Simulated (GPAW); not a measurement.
Wanted: an ASE script for a GPAW 26.7.0 run.

```yaml
Task: equation of state
Functional: PBE
Potentials_or_basis: GPAW PAW data sets (gpaw-data 1.2.1)
Cutoff: 800 eV
Basis: pw
k_mesh: 7 × 7 × 4
Occupations: fermi-dirac, width 0.05 eV
Spin: no spin polarisation
Maxiter: 150
Eos_scales: "[0.94, 0.96, 0.98, 1.0, 1.02, 1.04, 1.06]"
```

The structure of MgTe lies in POSCAR:

```
MgTe
1.0
    4.5200000000      0.0000000000      0.0000000000
   -2.2600000000      3.9144348251      0.0000000000
    0.0000000000      0.0000000000      7.3300000000
Te Mg
2 2
Direct
    0.6666666667      0.3333333333      0.8850000000
    0.3333333333      0.6666666667      0.3850000000
    0.6666666667      0.3333333333      0.5000000000
    0.3333333333      0.6666666667      0.0000000000
```

One way to write it, as run:

run.py

```python
from ase.eos import EquationOfState
from ase.io import Trajectory, read
from ase.units import GPa
from gpaw import GPAW, PW

atoms = read('POSCAR')

traj = Trajectory('eos.traj', 'w')
volumes, energies = [], []
for x in [0.94, 0.96, 0.98, 1.0, 1.02, 1.04, 1.06]:
    a = atoms.copy()
    a.set_cell(atoms.cell * x**(1 / 3), scale_atoms=True)
    calc = GPAW(mode=PW(800),
                xc='PBE',
                kpts={'size': (7, 7, 4), 'gamma': True},
                occupations={'name': 'fermi-dirac', 'width': 0.05},
                nbands=28,
                convergence={'density': 1e-05, 'energy': 1e-05},
                maxiter=150,
                txt=f'eos-{x:.2f}.txt')
    a.calc = calc
    energies.append(a.get_potential_energy(force_consistent=True))
    volumes.append(a.get_volume())
    p = -a.get_stress()[:3].mean() / GPa
    calc.write(f'eos-{x:.2f}.gpw')
    traj.write(a)
    print(f'{x:.2f} {volumes[-1]:10.4f} A^3 {energies[-1]:14.6f} eV {p:9.3f} GPa', flush=True)

v0, e0, B = EquationOfState(volumes, energies, eos='birchmurnaghan').fit()
print(f'V0 = {v0:.4f} A^3, E0 = {e0:.6f} eV, B0 = {B / GPa:.2f} GPa')
```

Potentials or basis: GPAW PAW data sets (gpaw-data 1.2.1), pw.

The run is started by

```bash
$ OMP_NUM_THREADS=1 python run.py
```

It gave:

| Quantity | Value |
| --- | --- |
| Equilibrium volume | 34.47 Å³/atom (rough: see the caveat) |
| Bulk modulus at fixed shape and positions | 34 GPa (rough) |

Caveat: the minimum lies near or beyond the end of the volumes run; the cell was scaled at fixed shape and fractional positions, which overstates the stiffness of a crystal with free parameters, most of all of layers and chains.

Wall time 8.2 min on 1 thread of Arm Neoverse V2 (shared host), peak memory 0.4 GiB.
